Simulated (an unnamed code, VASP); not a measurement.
# SiRu: VASP beside the unnamed code

```
Si Ru
1.0
     2.91037    0.00000    0.00000
     0.00000    2.91037    0.00000
     0.00000    0.00000    2.91037
Si Ru
1 1
Direct
  0.50000 0.50000 0.50000
  0.00000 0.00000 0.00000
```

Alike in both runs: functional PBEsol; k mesh 14 × 14 × 14; occupations fermi-dirac, width 0.15 eV; no spin polarisation.

The unnamed code relaxed the structure, and its values are those at the end. VASP's run is a single point on that final structure, the one shown.

|  | VASP | unnamed code |
| --- | --- | --- |
| version | VASP 6.6.1 | unnamed code |
| potentials or method | VASP PAW PBE potentials, release 64 (Si, Ru_pv) | scalar-relativistic, plane waves, PAW |
| plane-wave cutoff (eV) | 520 | 420 |
| valence electrons in the cell | 18 | 20 |

```csv
,VASP,unnamed code,unnamed code less VASP
gap on the k mesh at the Fermi level (eV),none,none,-
pressure (GPa),0.2,0.0,-0.21
```

A gap of «none» marks a metal or a gap that the smearing closes. With one functional, cell and mesh, what is left measures potentials, basis and numerics. The two sets of potentials don't hold the same shells in valence.

Caveats: the PAW data sets were made with another functional, which shifts forces and pressure a little (VASP).

Time and hardware:

- unnamed code: 9.1 s of wall time on 1 thread (processor not recorded), started by `dft run input.yaml --threads 1 --pin off --max-ram 2560MiB --backend cpu --events-out ev --progress --plain --runs-dir out`.

Each time is that of a single run on a shared host, so it is rough. The unnamed code's time covers its whole relaxation, of 4 steps. The unnamed code was a development build.
